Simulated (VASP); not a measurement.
The system is CeTe.

```xyz
2
Lattice="3.8609 0.0000 0.0000 0.0000 3.8609 0.0000 0.0000 0.0000 3.8609" Properties=species:S:1:pos:R:3 pbc="T T T"
Ce    0.0000    0.0000    0.0000
Te    1.9305    1.9305    1.9305
```

The cell comes from a database or a generator and needn't be the stable form of this composition.

* Program: VASP 6.6.1
* Task: single point
* Functional: PBE
* Potentials or basis: VASP PAW PBE potentials, release 64 (Ce, Te)
* Cutoff: 520 eV
* k mesh: 7 × 7 × 7
* Occupations: fermi-dirac, width 0.05 eV
* Spin: collinear spin, ferromagnetic start
* Starting moments: [1.0, 0.0] μB

On this cell: pressure 0.8 GPa; largest force zero by symmetry; net moment 1.75 μB per cell; site moments Ce +1.32; Te -0.05 μB; band gap on the k mesh none (metal or under the smearing width).

The same run follows on a disturbed copy (atoms moved at random, drawn with an rms of 0.05 Å):

```xyz
2
Lattice="3.8609 0.0000 0.0000 0.0000 3.8609 0.0000 0.0000 0.0000 3.8609" Properties=species:S:1:pos:R:3 pbc="T T T"
Ce    0.0110    0.0092   -0.0406
Te    1.9456    1.9676    1.9206
```

Problem. What does the disturbed cell give?

Solution. The energy (extrapolated to zero smearing) moves by +1.3 meV/atom; pressure 1.0 GPa; largest force 0.128 eV/Å; net moment 1.75 μB per cell; site moments Ce +1.32; Te -0.05 μB; band gap on the k mesh none (metal or under the smearing width).

Forces in eV/Å, atoms in the order of the input:
```
Ce   0.013  0.085  0.094
Te  -0.013 -0.085 -0.094
```

Caveats: the magnetic or orbital state may not be the lowest; spin-orbit coupling is left out, which moves the levels of the heavy elements; without U or exact exchange the f levels are misplaced, which can close gaps and shift moments and volumes.

Cost: of two timed runs behind this (PBE single point; inputs of 2 atoms), the shorter took 29 s of wall time and the longer 3.4 min, on one MPI rank of Intel Xeon 6975P-C (Granite Rapids). Launch command: `mpirun -np 1 vasp_std > vasp.out`. The hosts were shared, so the times are rough.
